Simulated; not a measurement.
NbGa3, 4 atoms in the cell. Symmetry: I4/mmm, No. 139, tetragonal system. The conventional cell has a = 3.793 Å, b = 3.793 Å, c = 8.705 Å, α = 90.00°, β = 90.00°, γ = 90.00°. Nb (site symmetry 4/mmm) has 12 Ga at 2.68 to 2.89 Å as nearest neighbours. Around Ga (site symmetry -4m2) lie 8 Ga at 2.68 to 2.89 Å and 4 Nb at 2.89 Å. Around Ga (site symmetry 4/mmm) lie 4 Nb at 2.68 Å and 8 Ga at 2.89 Å. 

```yaml
Program: an electronic-structure code
Task: single point
Functional: PBE
Potentials_or_basis: all-electron LAPW, scalar-relativistic
Cutoff: 237 eV (chosen from the basis error)
Basis_error_allowed: 0.002 eV/atom
k_mesh: 10 × 10 × 10
Occupations: gaussian, width 0.1 eV
Spin: no spin polarisation
```

Potentials or basis: all-electron LAPW, scalar-relativistic.

Command:

```bash
$ dft run input.yaml --threads 2 --pin off --max-ram 6144MiB --backend cpu --events-out ev --progress --plain --runs-dir out
```

Hardware: 2 threads of Arm Neoverse V2 (shared host).

Task: How long does it take, and how much memory?

Result: Wall time 44 s on 2 threads of Arm Neoverse V2 (shared host), peak memory 0.82 GiB. Counts: scf iterations 11, plane waves 527, k points 102, bands 56.
